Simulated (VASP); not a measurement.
# MgSe (P6_3mc) in VASP: a series of runs

One crystal, MgSe, is run at these levels: PBE; tasks: single point.

All numbers are computed with VASP 6.6.1; they aren't measurements. Logs are shortened: lines on timing, memory, paths and dates and some standing lists are left out, and cuts for length are marked.

### Step 1. The structure

It takes space group P6_3mc (No. 186, hexagonal). The conventional cell has a = 4.221 Å, b = 4.221 Å, c = 6.817 Å, α = 90.00°, β = 90.00°, γ = 120.00°. Se (site symmetry 3m) has 4 Mg at 2.57 to 2.58 Å as nearest neighbours. Mg (site symmetry 3m) has 4 Se at 2.57 to 2.58 Å as nearest neighbours.

The cell comes from a database or a generator and needn't be the stable form of this composition.

### Step 2. Single point, PBE

INCAR reads:

```
SYSTEM = MgSe
ADDGRID = .FALSE. ; ALGO = Normal
EDIFF = 1E-6 ; ENCUT = 400
GGA = PE ; ISIF = 2
ISMEAR = 0 ; LASPH = .TRUE.
LCHARG = .FALSE. ; LREAL = .FALSE.
LWAVE = .FALSE. ; NELM = 100
PREC = Accurate ; SIGMA = 0.05
```

KPOINTS reads:

```
k-points
0
G
  6 6 4
  0 0 0
```

POSCAR reads:

```
MgSe
1.0
    4.2214672133      0.0000000000      0.0000000000
   -2.1107336067      3.6558978480      0.0000000000
    0.0000000000      0.0000000000      6.8167178300
Se Mg
2 2
Direct
    0.3398470000      0.6634940000      0.3794540000
    0.6468560000      0.3328800000      0.8660730000
    0.3043360000      0.6573610000      1.0093390000
    0.6773910000      0.3425870000      0.4912820000
```

Potentials or basis: VASP PAW PBE potentials, release 64 (Se, Mg).

Started as:

```bash
cat potpaw_PBE.64/Se/POTCAR potpaw_PBE.64/Mg/POTCAR > POTCAR
mpirun -np 1 vasp_std > vasp.out
```

OUTCAR:

```text
SYSTEM = MgSe
   EDIFF = 1E-6
   ENCUT = 400
   GGA = PE
   ISIF = 2
   ISMEAR = 0
   LASPH = .TRUE.
   LREAL = .FALSE.
   NELM = 100
   PREC = Accurate

 Found     76 irreducible k-points:

 Following reciprocal coordinates:
            Coordinates               Weight
  0.000000  0.000000  0.000000      1.000000
  0.166667  0.000000  0.000000      2.000000
  0.000000  0.166667  0.000000      2.000000
 -0.166667  0.166667  0.000000      2.000000
  0.333333  0.000000  0.000000      2.000000
  0.000000  0.333333  0.000000      2.000000
   k-points           NKPTS =     76   k-points in BZ     NKDIM =     76   number of bands    NBANDS=     12
   number of dos      NEDOS =    301   number of ions     NIONS =      4
   total plane-waves  NPLWV =  37632
   dimension x,y,z NGX =    28 NGY =   28 NGZ =   48
   dimension x,y,z NGXF=    56 NGYF=   56 NGZF=   96
   ions per type =               2   2
   NGX,Y,Z   is equivalent  to a cutoff of  11.03, 11.03, 11.71 a.u.
   NGXF,Y,Z  is equivalent  to a cutoff of  22.05, 22.05, 23.41 a.u.
 SYSTEM =  MgSe
   PREC   = accura    normal or accurate (medium, high low for compatibility)
   ISTART =      0    job   : 0-new  1-cont  2-samecut
   ICHARG =      2    charge: 1-file 2-atom 10-const
   ISPIN  =      1    spin polarized calculation?
   LNONCOLLINEAR =      F non collinear calculations
   LSORBIT =      F    spin-orbit coupling
   LASPH  =      T    aspherical Exc in radial PAW
   ENCUT  =  400.0 eV  29.40 Ry    5.42 a.u.   6.88  6.88 11.12*2*pi/ulx,y,z
   NELM   =    100;   NELMIN=  2; NELMDL= -5     # of ELM steps
   EDIFF  = 0.1E-05   stopping-criterion for ELM
   LREAL  =      F    real-space projection
   EDIFFG = 0.1E-04   stopping-criterion for IOM
   NSW    =      0    number of steps for IOM
   IBRION =     -1    ionic relax: 0-MD 1-quasi-New 2-CG
   NFREE  =      0    steps in history (QN), initial steepest desc. (CG)
   ISIF   =      2    stress and relaxation
   ISYM   =      2    0-nonsym 1-usesym 2-fastsym
   POTIM  = 0.5000    time-step for ionic-motion
   TEBEG  =    0.0;   TEEND  =   0.0 temperature during run
   PSTRESS=    0.0 pullay stress
   NELECT =      16.0000    total number of electrons
   NUPDOWN=      -1.0000    fix difference up-down
   EMIN   =  10.00;   EMAX   =-10.00  energy-range for DOS
   EFERMI =   0.00;   METHOD = LEGACY
   ISMEAR =     0;   SIGMA  =   0.05  broadening in eV -4-tet -1-fermi 0-gaus
   EFERMI_NEDOS =   21; number of points for ismear=-14 and -15
   IALGO  =     38    algorithm
   IMIX   =      4    mixing-type and parameters
     AMIX     =   0.40;   BMIX     =  1.00
     AMIX_MAG =   1.60;   BMIX_MAG =  1.00
  volume/ion in A,a.u.               =      26.30       177.49
  Fermi-wavevector in a.u.,A,eV,Ry     =   0.873851  1.651338 10.389613  0.763615
  Thomas-Fermi vector in A             =   1.993299
   LORBIT       =      0    0 simple, 1 ext, 2 COOP (PROOUT), +10 PAW based schemes
   GGA     = PE    functional components
   LHFCALC =     F    Hartree Fock is set to
   AEXX    =    0.0000 exact exchange contribution
   IVDW    =     0    specifies the selected vdW correction
   LEPSILON=     F    determine dielectric tensor
   LRPA    =     F    only Hartree local field effects (RPA)
 non-spin polarized calculation
 Gauss-broadening in eV      SIGMA  =   0.05
  energy-cutoff  :      400.00
  volume of cell :      105.20
 maximum number of plane-waves:      1930
   NGX = 13   NGY = 13   NGZ = 23

 number of electron      16.0000001 magnetization

 Free energy of the ion-electron system (eV)
  ---------------------------------------------------
  ext. energy  EPLUGINS =         0.00000000
  ---------------------------------------------------
  free energy    TOTEN  =       -14.99259678 eV

  energy without entropy =      -14.99259678  energy(sigma->0) =      -14.99259678

 E-fermi :   1.1261     XC(G=0):  -8.1753

 val. band max:        0.8656195224   @ k =   0.0000   0.0000   0.0000
 cond. band min:       3.3491415361   @ k =   0.0000   0.0000   0.0000
 fundamental gap:      2.4835220137
 Fermi energy:         1.1261074337

 k-point     1 :       0.0000    0.0000    0.0000
  band No.  band energies     occupation
      1     -11.0049      2.00000
      2     -10.2861      2.00000
      3      -2.5721      2.00000
      4       0.0872      2.00000
      5       0.1925      2.00000
      6       0.6795      2.00000
      7       0.7620      2.00000
      8       0.8656      2.00000
      9       3.3491      0.00000
     10       4.6914      0.00000
     11       7.4216      0.00000
     12       7.6019      0.00000

 k-point     2 :       0.1667    0.0000    0.0000
  band No.  band energies     occupation
      1     -10.8993      2.00000
      2     -10.2258      2.00000
      3      -2.3747      2.00000
      4      -0.7177      2.00000
      5      -0.1145      2.00000
      6      -0.0411      2.00000
      7       0.5789      2.00000
      8       0.7569      2.00000
      9       4.3849      0.00000
     10       5.4895      0.00000
     11       7.0965      0.00000
     12       7.4513      0.00000

 k-point     3 :       0.0000    0.1667    0.0000
  band No.  band energies     occupation
      1     -10.8996      2.00000
      2     -10.2273      2.00000
      3      -2.3725      2.00000
      4      -0.6492      2.00000
      5      -0.1069      2.00000
      6      -0.0533      2.00000
      7       0.5717      2.00000
      8       0.6813      2.00000
      9       4.3869      0.00000
     10       5.4884      0.00000
     11       6.9973      0.00000
     12       7.5477      0.00000

 k-point     4 :      -0.1667    0.1667    0.0000
  band No.  band energies     occupation
      1     -10.8976      2.00000
      2     -10.2284      2.00000
      3      -2.3685      2.00000
      4      -0.7097      2.00000
      5      -0.0984      2.00000
      6      -0.0201      2.00000
      7       0.5591      2.00000
      8       0.7046      2.00000
      9       4.3868      0.00000
     10       5.5130      0.00000
     11       6.9729      0.00000
     12       7.6713      0.00000

 k-point     5 :       0.3333    0.0000    0.0000
  band No.  band energies     occupation
      1     -10.6616      2.00000
      2     -10.1095      2.00000
      3      -2.0604      2.00000
      4      -1.6821      2.00000
      5      -1.1891      2.00000
      6      -0.3706      2.00000
      7       0.2031      2.00000
      8       0.5391      2.00000
      9       5.1408      0.00000
     10       5.5156      0.00000
     11       6.0186      0.00000
     12       7.7400      0.00000

 k-point     6 :       0.0000    0.3333    0.0000
  band No.  band energies     occupation
      1     -10.6622      2.00000
      2     -10.1152      2.00000
      3      -1.9952      2.00000
      4      -1.6619      2.00000
      5      -1.1525      2.00000
      6      -0.4220      2.00000
      7       0.1765      2.00000
      8       0.4713      2.00000
      9       5.0940      0.00000
     10       5.4943      0.00000
     11       6.1693      0.00000
     12       7.7413      0.00000

 [... further k-points ...]

------------------------ aborting loop because EDIFF is reached ----------------------------------------

  FORCE on cell =-STRESS in cart. coord.  units (eV):
  Direction    XX          YY          ZZ          XY          YZ          ZX
  --------------------------------------------------------------------------------------
  -------------------------------------------------------------------------------------
  Total        0.8550305      0.1548624      1.1647346     -0.0962056     -0.0617471      0.1009704
  in kB       13.0214516      2.3584342     17.7380041     -1.4651372     -0.9403597      1.5377010
  external PRESSURE =      11.0392966 kB  Pullay stress =       0.0000000 kB

 VOLUME and BASIS-vectors are now :
 -----------------------------------------------------------------------------
  energy-cutoff  :      400.00
  volume of cell :      105.20
      direct lattice vectors                 reciprocal lattice vectors
     4.221467213  0.000000000  0.000000000     0.236884464  0.136765309  0.000000000
    -2.110733607  3.655897848  0.000000000     0.000000000  0.273530619  0.000000000
     0.000000000  0.000000000  6.816717830     0.000000000  0.000000000  0.146698165

 POSITION                                       TOTAL-FORCE (eV/Angst)
 -----------------------------------------------------------------------------------
      0.03419      2.42567      2.58663        -0.098194      0.231180     -0.057812
      2.02806      1.21698      5.90378        -0.040823     -0.116290      0.498895
     -0.10277      2.40324      0.06366         0.099213      0.121064     -0.623642
      2.13647      1.25246      3.34893         0.039804     -0.235953      0.182559
 -----------------------------------------------------------------------------------
    total drift:                                0.000043     -0.000089     -0.000058

  FREE ENERGIE OF THE ION-ELECTRON SYSTEM (eV)
  ---------------------------------------------------
  free  energy   TOTEN  =       -14.9925967758 eV

  energy  without entropy=      -14.9925967758  energy(sigma->0) =      -14.99259678
```

Wall time 48 s (1 thread of Intel Xeon Platinum 8259CL at 2.50GHz (Skylake/Cascade Lake), shared host); peak memory 0.22 GiB.

The run converged, but some of its settings lie outside the range that counts as converged, so its numbers aren't taken as properties of the crystal.

Results:

```
Free energy            : -14.9926 eV
Pressure               : 1.1 GPa
Largest force          : 0.643 eV/Å
Band gap on the k mesh : 2.48 eV, direct
```

### Step 3. Single point, PBE

Edit INCAR of step 2 so:

```diff
@@ -4,3 +4,3 @@
 GGA = PE ; ISIF = 2
-ISMEAR = 0 ; LASPH = .TRUE.
+ISMEAR = -5 ; LASPH = .TRUE.
 LCHARG = .FALSE. ; LREAL = .FALSE.
```

KPOINTS is that of step 2.

POSCAR reads:

```
MgSe
1.0
    4.2214672133      0.0000000000      0.0000000000
   -2.1107336067      3.6558978480      0.0000000000
    0.0000000000      0.0000000000      6.8167178300
Se Mg
2 2
Direct
    0.3333333333      0.6666666667      0.3766877600
    0.6666666667      0.3333333333      0.8766877600
    0.3333333333      0.6666666667      0.9983122400
    0.6666666667      0.3333333333      0.4983122400
```

Potentials or basis: VASP PAW PBE potentials, release 64 (Se, Mg).

Started as:

```bash
cat potpaw_PBE.64/Se/POTCAR potpaw_PBE.64/Mg/POTCAR > POTCAR
mpirun -np 1 vasp_std > vasp.out
```

Run time: 18 s. Hardware: 1 thread of Intel Xeon Platinum 8259CL at 2.50GHz (Skylake/Cascade Lake), shared host; peak memory 0.18 GiB.

These settings aren't checked as converged: the numbers below hold their error.

Results:

| Item | Value |
| --- | --- |
| Free energy | -15.0509 eV |
| Pressure | 1.1 GPa |
| Largest force | 0.010 eV/Å |
| Band gap on the k mesh | 2.66 eV, direct |

### Step 4. Single point, PBE

INCAR is that of step 3.

KPOINTS is that of step 3.

POSCAR reads:

```
MgSe
1.0
    4.2214672133      0.0000000000      0.0000000000
   -2.1107336067      3.6558978480      0.0000000000
    0.0000000000      0.0000000000      6.8167178300
Se Mg
2 2
Direct
    0.3398470000      0.6634940000      0.3794540000
    0.6468560000      0.3328800000      0.8660730000
    0.3043360000      0.6573610000      1.0093390000
    0.6773910000      0.3425870000      0.4912820000
```

Started as:

```bash
cat potpaw_PBE.64/Se/POTCAR potpaw_PBE.64/Mg/POTCAR > POTCAR
mpirun -np 1 vasp_std > vasp.out
```

It took 49 s on 1 thread of Intel Xeon Platinum 8259CL at 2.50GHz (Skylake/Cascade Lake), shared host; peak memory 0.23 GiB.

These settings aren't checked as converged: the numbers below hold their error.

Results:

```yaml
Free_energy: -14.9926 eV
Pressure: 1.1 GPa
Largest_force: 0.643 eV/Å
Band_gap_on_the_k_mesh: 2.48 eV, direct
```

### Step 5. Single point, PBE

INCAR reads:

```
SYSTEM = MgSe
ADDGRID = .FALSE. ; ALGO = Normal
EDIFF = 1E-6 ; ENCUT = 500
GGA = PE ; ISIF = 2
ISMEAR = 0 ; LASPH = .TRUE.
LCHARG = .FALSE. ; LREAL = .FALSE.
LWAVE = .FALSE. ; NELM = 100
PREC = Accurate ; SIGMA = 0.05
```

KPOINTS is that of step 4.

POSCAR reads:

```
MgSe
1.0
    4.2214672133      0.0000000000      0.0000000000
   -2.1107336067      3.6558978480      0.0000000000
    0.0000000000      0.0000000000      6.8167178300
Se Mg
2 2
Direct
    0.3333333333      0.6666666667      0.3766877600
    0.6666666667      0.3333333333      0.8766877600
    0.3333333333      0.6666666667      0.9983122400
    0.6666666667      0.3333333333      0.4983122400
```

Started as:

```bash
cat potpaw_PBE.64/Se/POTCAR potpaw_PBE.64/Mg/POTCAR > POTCAR
mpirun -np 1 vasp_std > vasp.out
```

Wall time 20 s (1 thread of Intel Xeon Platinum 8259CL at 2.50GHz (Skylake/Cascade Lake), shared host); peak memory 0.22 GiB.

These settings aren't checked as converged: the numbers below hold their error.

What came out:

```
Free energy            : -15.0514 eV
Pressure               : 1.1 GPa
Largest force          : 0.010 eV/Å
Band gap on the k mesh : 2.66 eV, direct
```
